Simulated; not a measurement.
# Magnetovolume behaviour of EuN (Fm-3m)

```
Eu N
1.0
     0.00000    2.50700    2.50700
     2.50700    0.00000    2.50700
     2.50700    2.50700    0.00000
Eu N
1 1
Direct
  0.00000 0.00000 0.00000
  0.50000 0.50000 0.50000
```

The reference geometry is a structure as deposited in COD; nothing is relaxed.

Settings: PBE, 11×11×11 k mesh, Fermi–Dirac smearing of 0.05 eV. PAW means the program on its default frozen-core files; LAPW is all-electron LAPW. Site moments are integrated in spheres about the atoms, whose radii differ between the methods. Start moments of the first PAW run (μB): Eu1 7.

The cell shown is scaled evenly to other volumes, and every spin-polarised run starts from the same moments.

The search for lower states is left at its default.

| V/V₀ | Å³/atom | M PAW (μB/cell) | M LAPW (μB/cell) | largest site moment, PAW (μB) | P PAW (GPa) | P LAPW (GPa) | F − F(unpolarised), PAW (meV/atom) |
| --- | --- | --- | --- | --- | --- | --- | --- |
| 0.7 | 11.03 | 6.06 | – | 5.84 | 97.4 | – | -2490 |
| 0.76 | 11.98 | 6.02 | 6.02 | 5.90 | 64.8 | 65.0 | -2647 |
| 0.82 | 12.92 | 6.00 | – | 5.97 | 40.7 | – | -2775 |
| 0.88 | 13.87 | 6.00 | 6.00 | 6.03 | 23.3 | 23.5 | -2880 |
| 0.94 | 14.81 | 6.00 | – | 6.09 | 10.9 | – | -2966 |
| 1 | 15.76 | 6.00 | 6.00 | 6.15 | 2.0 | 2.2 | -3037 |
| 1.06 | 16.70 | 6.00 | 6.00 | 6.20 | -4.5 | -4.3 | -3096 |
| 1.12 | 17.65 | 6.00 | 6.00 | 6.24 | -9.1 | -9.0 | -3146 |
| 1.2 | 18.91 | 6.00 | 6.00 | 6.30 | -13.3 | -13.2 | -3201 |

The moments survive down to the smallest volume, V/V₀ = 0.7 at 97 GPa, where the largest is 5.84 μB.

Q: How fast does the largest site moment change with volume about V₀?

A: d ln m/d ln V ≈ ln(6.196/6.092)/ln(1.06/0.94) = 0.14. A value this small marks a localised or saturated moment.

Q: Fit a third-order Birch–Murnaghan equation to the PAW pressures of the magnetic runs between 0.85 and 1.11 V₀. What are the zero-pressure volume and bulk modulus?

A: V = 16.02 Å³/atom (1.017 V₀), B = 117 GPa, B′ = 4.4, with a worst miss of 0.01 GPa. Cell shape and inner coordinates are held, so these aren't the relaxed crystal's values unless symmetry fixes them.

Without U a semilocal functional puts the f levels too near the Fermi level, which can change moments and the order of magnetic states; site and cell moments are spin moments.  Spin–orbit coupling is left out although heavy atoms are present. With open f shells a run can end in a state that isn't the lowest. These are results for the start and cell typed. The real compound can order otherwise, in a larger cell, or not at all, since semilocal functionals at zero temperature often overstate magnetism.

Timing: 24 timed runs behind this (inputs of 2 atoms) needed 0.67 to 17 s of wall time each (median 2.8 s), on one thread of AMD EPYC 9B45 (Zen 5). Launch command: `dft run input.yaml --threads 1 --pin off --max-ram 3072MiB --backend cpu --events-out ev --progress --plain --runs-dir out`. The hosts were shared, so the times are rough. The program was a development build.
